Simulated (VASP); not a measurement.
# ZnCr2Se4 (Fd-3m) in VASP: electric field gradients with PBEsol+U

Aim: the electric field gradients of ZnCr2Se4 with PBEsol+U.

Program: VASP 6.6.1. These are calculated values, not measurements. Logs are shortened: lines on timing, memory, paths and dates and some standing lists are left out, and cuts for length are marked.

**1. The crystal as given**

It takes space group Fd-3m (No. 227, cubic). The conventional cell has a = 10.440 Å, b = 10.440 Å, c = 10.440 Å, α = 90.00°, β = 90.00°, γ = 90.00°. Zn (site symmetry -43m) is surrounded by 4 Se at 2.44 Å. Around Cr (site symmetry -3m) lie 6 Se at 2.51 Å. Se (site symmetry 3m) is surrounded by 1 Zn at 2.44 Å and 3 Cr at 2.51 Å.

**2. Electric field gradients, PBEsol+U, collinear spin, ferromagnetic start**

INCAR

```
SYSTEM = ZnCr2Se4
PREC = Accurate ; ENCUT = 520
EDIFF = 1E-7 ; ISMEAR = -1
SIGMA = 0.05 ; LREAL = .FALSE.
LASPH = .TRUE. ; NELM = 150
ALGO = Normal ; ISIF = 2
LWAVE = .FALSE. ; LCHARG = .FALSE.
ISPIN = 2 ; MAGMOM = 0 0 3 3 3 3 0 0 0 0 0 0 0 0
LORBIT = 11 ; LMAXMIX = 4
LDAU = .TRUE. ; LDAUTYPE = 2
LDAUL = -1 2 -1 ; LDAUU = 0 3.7 0
LDAUJ = 0 0 0 ; LDAUPRINT = 1
GGA = PS ; LEFG = .TRUE.
```

KPOINTS

```
Automatic mesh
0
G
  6 6 6
  0 0 0
```

POSCAR

```
ZnCr2Se4
1.0
    0.0000000000      5.2200000000      5.2200000000
    5.2200000000      0.0000000000      5.2200000000
    5.2200000000      5.2200000000      0.0000000000
Zn Cr Se
2 4 8
Direct
    0.0000000000      0.0000000000      0.0000000000
    0.2500000000      0.2500000000      0.2500000000
    0.6250000000      0.6250000000      0.6250000000
    0.1250000000      0.6250000000      0.6250000000
    0.6250000000      0.6250000000      0.1250000000
    0.6250000000      0.1250000000      0.6250000000
    0.3849000000      0.3849000000      0.3849000000
    0.4047000000      0.8651000000      0.8651000000
    0.3849000000      0.3849000000      0.8453000000
    0.8651000000      0.4047000000      0.8651000000
    0.8453000000      0.3849000000      0.3849000000
    0.8651000000      0.8651000000      0.8651000000
    0.3849000000      0.8453000000      0.3849000000
    0.8651000000      0.8651000000      0.4047000000
```

Potentials or basis: VASP PAW PBE potentials, release 64 (Zn, Cr_pv, Se).

Command:

```sh
> cat potpaw_PBE.64/Zn/POTCAR potpaw_PBE.64/Cr_pv/POTCAR potpaw_PBE.64/Se/POTCAR > POTCAR
> mpirun -np 1 vasp_std > vasp.out
```

OUTCAR:

```text
SYSTEM = ZnCr2Se4
   PREC = Accurate
   ENCUT = 520
   EDIFF = 1E-7
   ISMEAR = -1
   LREAL = .FALSE.
   LASPH = .TRUE.
   NELM = 150
   ISIF = 2
   ISPIN = 2
   LORBIT = 11
   GGA = PS

 ion  position               nearest neighbor table
   1  0.000  0.000  0.000-   8 2.44  10 2.44  14 2.44  12 2.44
   2  0.250  0.250  0.250-   9 2.44  11 2.44  13 2.44   7 2.44
   3  0.625  0.625  0.625-   8 2.51   9 2.51  10 2.51  11 2.51  13 2.51  14 2.51
   4  0.125  0.625  0.625-   7 2.51  12 2.51  10 2.51   9 2.51  13 2.51  14 2.51
   5  0.625  0.625  0.125-   7 2.51  12 2.51  10 2.51  11 2.51   8 2.51  13 2.51
   6  0.625  0.125  0.625-   7 2.51  12 2.51   9 2.51  11 2.51   8 2.51  14 2.51
   7  0.385  0.385  0.385-   2 2.44   4 2.51   5 2.51   6 2.51
   8  0.405  0.865  0.865-   1 2.44   3 2.51   5 2.51   6 2.51
   9  0.385  0.385  0.845-   2 2.44   3 2.51   4 2.51   6 2.51
  10  0.865  0.405  0.865-   1 2.44   3 2.51   4 2.51   5 2.51
  11  0.845  0.385  0.385-   2 2.44   3 2.51   5 2.51   6 2.51
  12  0.865  0.865  0.865-   1 2.44   4 2.51   5 2.51   6 2.51
  13  0.385  0.845  0.385-   2 2.44   3 2.51   4 2.51   5 2.51
  14  0.865  0.865  0.405-   1 2.44   3 2.51   4 2.51   6 2.51

  LATTYP: Found a face centered cubic cell.
 ALAT       =    10.4400000000

  Lattice vectors:

 A1 = (   0.0000000000,   5.2200000000,   5.2200000000)
 A2 = (   5.2200000000,   0.0000000000,   5.2200000000)
 A3 = (   5.2200000000,   5.2200000000,   0.0000000000)

Analysis of symmetry for initial positions (statically):
=====================================================================
 Subroutine PRICEL returns:
 Original cell was already a primitive cell.

 Routine SETGRP: Setting up the symmetry group for a
 face centered cubic supercell.

 Subroutine GETGRP returns: Found 48 space group operations
 (whereof 24 operations were pure point group operations)
 out of a pool of 48 trial point group operations.

The static configuration has the point symmetry T_d .
 The point group associated with its full space group is O_h .

Analysis of symmetry for dynamics (positions and initial velocities):
=====================================================================
 Subroutine PRICEL returns:
 Original cell was already a primitive cell.

 Routine SETGRP: Setting up the symmetry group for a
 face centered cubic supercell.

 Subroutine GETGRP returns: Found 48 space group operations
 (whereof 24 operations were pure point group operations)
 out of a pool of 48 trial point group operations.

The dynamic configuration has the point symmetry T_d .
 The point group associated with its full space group is O_h .

Analysis of structural, dynamic, and magnetic symmetry:
=====================================================================
 Subroutine PRICEL returns:
 Original cell was already a primitive cell.

 Routine SETGRP: Setting up the symmetry group for a
 face centered cubic supercell.

 Subroutine GETGRP returns: Found 48 space group operations
 (whereof 24 operations were pure point group operations)
 out of a pool of 48 trial point group operations.

The overall configuration has the point symmetry T_d .
 The point group associated with its full space group is O_h .

 Subroutine INISYM returns: Found 48 space group operations
 (whereof 24 operations are pure point group operations),
 and found     1 'primitive' translations

----------------------------------------------------------------------------------------

                                     Primitive cell

  volume of cell :     284.4733

  direct lattice vectors                    reciprocal lattice vectors
     0.000000000  5.220000000  5.220000000    -0.095785441  0.095785441  0.095785441
     5.220000000  0.000000000  5.220000000     0.095785441 -0.095785441  0.095785441
     5.220000000  5.220000000  0.000000000     0.095785441  0.095785441 -0.095785441

  length of vectors
     7.382194796  7.382194796  7.382194796     0.165905250  0.165905250  0.165905250

  position of ions in fractional coordinates (direct lattice)
     0.000000000  0.000000000  0.000000000
     0.250000000  0.250000000  0.250000000
     0.625000000  0.625000000  0.625000000
     0.125000000  0.625000000  0.625000000
     0.625000000  0.625000000  0.125000000
     0.625000000  0.125000000  0.625000000
     0.384900000  0.384900000  0.384900000
     0.404700000  0.865100000  0.865100000
     0.384900000  0.384900000  0.845300000
     0.865100000  0.404700000  0.865100000
     0.845300000  0.384900000  0.384900000
     0.865100000  0.865100000  0.865100000
     0.384900000  0.845300000  0.384900000
[... 1472 lines left out ...]
     72       5.7185      0.00000
 Fermi energy:         4.4618260945

 spin component 2

 k-point     1 :       0.0000    0.0000    0.0000
  band No.  band energies     occupation
      1     -36.8970      1.00000
      2     -36.8970      1.00000
      3     -36.8970      1.00000
      4     -36.8949      1.00000
      5     -36.8949      1.00000
      6     -36.8889      1.00000
[... 1189 lines left out ...]
     71       8.0435      0.00000
     72       8.0435      0.00000
 [bands above 72 left out]

------------------------ aborting loop because EDIFF is reached ----------------------------------------

  FORCE on cell =-STRESS in cart. coord.  units (eV):
  Direction    XX          YY          ZZ          XY          YZ          ZX
  --------------------------------------------------------------------------------------
  -------------------------------------------------------------------------------------
  Total        4.4640052      4.4640052      4.4640052     -0.0000000      0.0000000      0.0000000
  in kB       25.1416495     25.1416495     25.1416495     -0.0000000      0.0000000      0.0000000
  external PRESSURE =      25.1416495 kB  Pullay stress =       0.0000000 kB

 VOLUME and BASIS-vectors are now :
 -----------------------------------------------------------------------------
  energy-cutoff  :      520.00
  volume of cell :      284.47
      direct lattice vectors                 reciprocal lattice vectors
     0.000000000  5.220000000  5.220000000    -0.095785441  0.095785441  0.095785441
     5.220000000  0.000000000  5.220000000     0.095785441 -0.095785441  0.095785441
     5.220000000  5.220000000  0.000000000     0.095785441  0.095785441 -0.095785441

 POSITION                                       TOTAL-FORCE (eV/Angst)
 -----------------------------------------------------------------------------------
      0.00000      0.00000      0.00000         0.000000      0.000000      0.000000
      2.61000      2.61000      2.61000         0.000000      0.000000      0.000000
      6.52500      6.52500      6.52500         0.000000      0.000000      0.000000
      6.52500      3.91500      3.91500         0.000000      0.000000      0.000000
      3.91500      3.91500      6.52500         0.000000      0.000000      0.000000
      3.91500      6.52500      3.91500         0.000000      0.000000      0.000000
      4.01836      4.01836      4.01836        -0.192490     -0.192490     -0.192490
      9.03164      6.62836      6.62836         0.192490     -0.192490     -0.192490
      6.42164      6.42164      4.01836         0.192490      0.192490     -0.192490
      6.62836      9.03164      6.62836        -0.192490      0.192490     -0.192490
      4.01836      6.42164      6.42164        -0.192490      0.192490      0.192490
      9.03164      9.03164      9.03164         0.192490      0.192490      0.192490
      6.42164      4.01836      6.42164         0.192490     -0.192490      0.192490
      6.62836      6.62836      9.03164        -0.192490     -0.192490      0.192490
 -----------------------------------------------------------------------------------
    total drift:                               -0.000000      0.000000      0.000000

  FREE ENERGIE OF THE ION-ELECTRON SYSTEM (eV)
  ---------------------------------------------------
  free  energy   TOTEN  =       -73.4253807188 eV

  energy  without entropy=      -73.4251589948  energy(sigma->0) =      -73.42526986

 Electric field gradients (V/A^2)
---------------------------------------------------------------------
 ion       V_xx      V_yy      V_zz      V_xy      V_xz      V_yz
---------------------------------------------------------------------
   1      -0.000    -0.000    -0.000     0.006     0.006     0.006
   2       0.000    -0.000    -0.000     0.006     0.006     0.006
   3       0.000    -0.000    -0.000    -6.179    -6.179    -6.179
   4      -0.000     0.000     0.000     6.178     6.178    -6.179
   5       0.000     0.000    -0.000    -6.179     6.178     6.178
   6       0.000    -0.000     0.000     6.178    -6.179     6.178
   7       0.000     0.000    -0.000    38.556    38.556    38.556
   8      -0.000     0.000     0.000   -38.556   -38.556    38.556
   9       0.000     0.000    -0.000    38.556   -38.556   -38.556
  10       0.000    -0.000     0.000   -38.556    38.556   -38.556
  11      -0.000     0.000     0.000   -38.556   -38.556    38.556
  12      -0.000     0.000    -0.000    38.556    38.556    38.556
  13       0.000    -0.000     0.000   -38.556    38.556   -38.556
  14       0.000     0.000    -0.000    38.556   -38.556   -38.556
---------------------------------------------------------------------

 Electric field gradients after diagonalization (V/A^2)
 (convention: |V_zz| > |V_xx| > |V_yy|)
----------------------------------------------------------------------
 ion       V_xx      V_yy      V_zz     asymmetry (V_yy - V_xx)/ V_zz
----------------------------------------------------------------------
   1      -0.006    -0.006     0.012       0.000
   2      -0.006    -0.006     0.012       0.000
   3       6.179     6.179   -12.359       0.000
   4       6.179     6.177   -12.356       0.000
   5       6.179     6.177   -12.356       0.000
   6       6.179     6.177   -12.356       0.000
   7     -38.556   -38.556    77.112       0.000
   8     -38.557   -38.556    77.112       0.000
   9     -38.557   -38.556    77.112       0.000
  10     -38.557   -38.556    77.112       0.000
  11     -38.557   -38.556    77.112       0.000
  12     -38.556   -38.556    77.112       0.000
  13     -38.557   -38.556    77.112       0.000
  14     -38.557   -38.556    77.112       0.000
----------------------------------------------------------------------

           NMR quadrupolar parameters

 Cq : quadrupolar parameter    Cq=e*Q*V_zz/h
 eta: asymmetry parameters     (V_yy - V_xx)/ V_zz
 Q  : nuclear electric quadrupole moment in mb (millibarn)
----------------------------------------------------------------------
 ion       Cq(MHz)       eta       Q (mb)
----------------------------------------------------------------------
   1       0.000       0.000       1.000
   2       0.000       0.000       1.000
   3      -0.030       0.000       1.000
   4      -0.030       0.000       1.000
   5      -0.030       0.000       1.000
   6      -0.030       0.000       1.000
   7       0.186       0.000       1.000
   8       0.186       0.000       1.000
   9       0.186       0.000       1.000
  10       0.186       0.000       1.000
  11       0.186       0.000       1.000
  12       0.186       0.000       1.000
  13       0.186       0.000       1.000
  14       0.186       0.000       1.000
----------------------------------------------------------------------

 total charge

# of ion       s       p       d       tot
------------------------------------------
    1        0.541   0.452   9.781  10.774
    2        0.541   0.452   9.781  10.774
    3        0.285   6.281   4.052  10.618
    4        0.285   6.281   4.052  10.618
    5        0.285   6.281   4.052  10.618
    6        0.285   6.281   4.052  10.618
    7        1.442   2.435   0.036   3.913
    8        1.442   2.435   0.036   3.913
    9        1.442   2.435   0.036   3.913
   10        1.442   2.435   0.036   3.913
   11        1.442   2.435   0.036   3.913
   12        1.442   2.435   0.036   3.913
   13        1.442   2.435   0.036   3.913
   14        1.442   2.435   0.036   3.913
--------------------------------------------------
tot         13.760  45.511  36.056  95.326

 magnetization (x)

# of ion       s       p       d       tot
------------------------------------------
    1        0.004   0.004  -0.009  -0.001
    2        0.004   0.004  -0.009  -0.001
    3        0.038   0.042   3.132   3.212
    4        0.038   0.042   3.132   3.212
    5        0.038   0.042   3.132   3.212
    6        0.038   0.042   3.132   3.212
    7       -0.009  -0.142   0.009  -0.141
    8       -0.009  -0.142   0.009  -0.141
    9       -0.009  -0.142   0.009  -0.141
   10       -0.009  -0.142   0.009  -0.141
   11       -0.009  -0.142   0.009  -0.141
   12       -0.009  -0.142   0.009  -0.141
   13       -0.009  -0.142   0.009  -0.141
   14       -0.009  -0.142   0.009  -0.141
--------------------------------------------------
tot          0.089  -0.957  12.585  11.717
```

It took 20 min on 1 thread of Intel Xeon Platinum 8488C (Sapphire Rapids), shared host; peak memory 0.88 GiB.

Results:

```yaml
Free_energy: -73.4254 eV
Pressure: 2.5 GPa
Largest_force: 0.333 eV/Å
Band_gap_on_the_k_mesh: 0.48 eV, direct
Net_moment: 12.00 μB per cell
Site_moments: Zn -0.00; Cr +3.21; Se -0.14 μB
Valence_electrons_inside_the_program's_atomic_spheres: Zn 10.77; Cr 10.62; Se 3.91
```

Forces in eV/Å, atoms in the order of the input:
```
Zn   0.000  0.000  0.000
Zn   0.000  0.000  0.000
Cr   0.000  0.000  0.000
Cr   0.000  0.000  0.000
Cr   0.000  0.000  0.000
Cr   0.000  0.000  0.000
Se  -0.192 -0.192 -0.192
Se   0.192 -0.192 -0.192
Se   0.192  0.192 -0.192
Se  -0.192  0.192 -0.192
Se  -0.192  0.192  0.192
Se   0.192  0.192  0.192
Se   0.192 -0.192  0.192
Se  -0.192 -0.192  0.192
```

Levels at points of the mesh, in eV from the valence-band top:
Spin up:
```csv
k point,band 63,band 64,band 65,band 66,band 67,band 68,band 69,band 70
"(0.00, 0.00, 0.00)",-1.69,0.00,0.00,0.00,1.97,1.97,1.97,1.99
"(0.50, 0.00, 0.00)",-1.14,-1.14,-0.50,-0.50,0.78,1.24,1.24,1.55
"(0.50, 0.50, 0.00)",-0.98,-0.98,-0.77,-0.77,0.55,0.55,0.67,0.67
```
Spin down:
```csv
k point,band 51,band 52,band 53,band 54,band 55,band 56,band 57,band 58
"(0.00, 0.00, 0.00)",-1.71,-0.10,-0.10,-0.10,0.48,1.69,1.69,2.07
"(0.50, 0.00, 0.00)",-1.26,-1.26,-0.64,-0.64,2.02,2.08,2.32,2.32
"(0.50, 0.50, 0.00)",-1.34,-1.34,-1.22,-1.22,1.95,1.95,2.58,2.58
```

Electric field gradients, principal values (V/Å²):
| atom | Vxx | Vyy | Vzz |
| --- | --- | --- | --- |
| 1 Zn | -0.006 | -0.006 | 0.012 |
| 2 Zn | -0.006 | -0.006 | 0.012 |
| 3 Cr | 6.179 | 6.179 | -12.359 |
| 4 Cr | 6.177 | 6.179 | -12.356 |
| 5 Cr | 6.177 | 6.179 | -12.356 |
| 6 Cr | 6.177 | 6.179 | -12.356 |
| 7 Se | -38.556 | -38.556 | 77.112 |
| 8 Se | -38.556 | -38.557 | 77.112 |
| 9 Se | -38.556 | -38.557 | 77.112 |
| 10 Se | -38.556 | -38.557 | 77.112 |
| 11 Se | -38.556 | -38.557 | 77.112 |
| 12 Se | -38.556 | -38.556 | 77.112 |
| 13 Se | -38.556 | -38.557 | 77.112 |
| 14 Se | -38.556 | -38.557 | 77.112 |

Eigenvalues of the final occupation matrices:
```tsv
site	spin	trace	eigenvalues
site 3 d	1	3.61	0.44 0.44 0.90 0.91 0.91
site 3 d	2	0.47	0.03 0.03 0.03 0.19 0.19
site 4 d	1	3.61	0.44 0.44 0.90 0.91 0.91
site 4 d	2	0.47	0.03 0.03 0.03 0.19 0.19
site 5 d	1	3.61	0.44 0.44 0.90 0.91 0.91
site 5 d	2	0.47	0.03 0.03 0.03 0.19 0.19
site 6 d	1	3.61	0.44 0.44 0.90 0.91 0.91
site 6 d	2	0.47	0.03 0.03 0.03 0.19 0.19
```

Caveat: the PAW data sets were made with another functional, which shifts forces and pressure a little; only a ferromagnetic start was run, and an antiferromagnetic order may lie lower in energy. A k mesh can miss the band edges.
